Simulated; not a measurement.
The system is TiAg.

```
CELL_PARAMETERS angstrom
2.90381 0.00000 0.00000
0.00000 2.90381 0.00000
0.00000 0.00000 8.13270
ATOMIC_POSITIONS crystal
Ag 0.50000 0.00000 0.62675
Ag 0.00000 0.50000 0.37325
Ti 0.50000 0.00000 0.11651
Ti 0.00000 0.50000 0.88349
```

The cell comes from a database or a generator and needn't be the stable form of this composition.

```yaml
Program: an electronic-structure code
Task: relaxation of cell and atoms
Functional: RPBE
Potentials_or_basis: built-in PAW
Cutoff: "420 eV (not typed: the program's choice for these potentials)"
k_mesh: 9 × 9 × 4
Occupations: fermi-dirac, width 0.05 eV
Spin: no spin polarisation
```

At the start: volume 17.14 Å³/atom.

**Question.** Where does the relaxation end?

**Answer.** It ends after 6 steps and the volume is 18.14 Å³/atom (+5.8 %); space group P4/nmm (No. 129, to 0.05 Å).

The path:
```csv
step,energy change (eV),largest force (eV/Å),volume (Å³)
1,0.0000,0.1860,68.58
2,-0.0022,0.3079,76.80
3,-0.0722,0.0083,73.13
4,-0.0731,0.0701,72.31
5,-0.0737,0.0051,72.54
6,-0.0747,0.0052,72.54
```

Final structure:
```
CELL_PARAMETERS angstrom
2.94343 0.00000 0.00000
0.00000 2.94343 0.00000
0.00000 0.00000 8.37293
ATOMIC_POSITIONS crystal
Ag 0.50000 0.00000 0.63045
Ag 0.00000 0.50000 0.36955
Ti 0.50000 0.00000 0.11292
Ti 0.00000 0.50000 0.88708
```

Caveat: the plane-wave basis is chosen anew once the cell has moved, so the energies of steps on either side of that aren't comparable; the PAW data sets come from PBE, with cores solved anew for the run's functional, which leaves a small shift of forces and pressure.

Run time: the RPBE cell relaxation behind this (4 atoms in its input) took 16 s on 2 threads of Arm Neoverse V2, with a peak memory of 0.41 GiB. The command was `dft run input.yaml --threads 2 --pin off --max-ram 5632MiB --backend cpu --events-out ev --progress --plain --runs-dir out`. The host was shared with other jobs. The program was a development build.
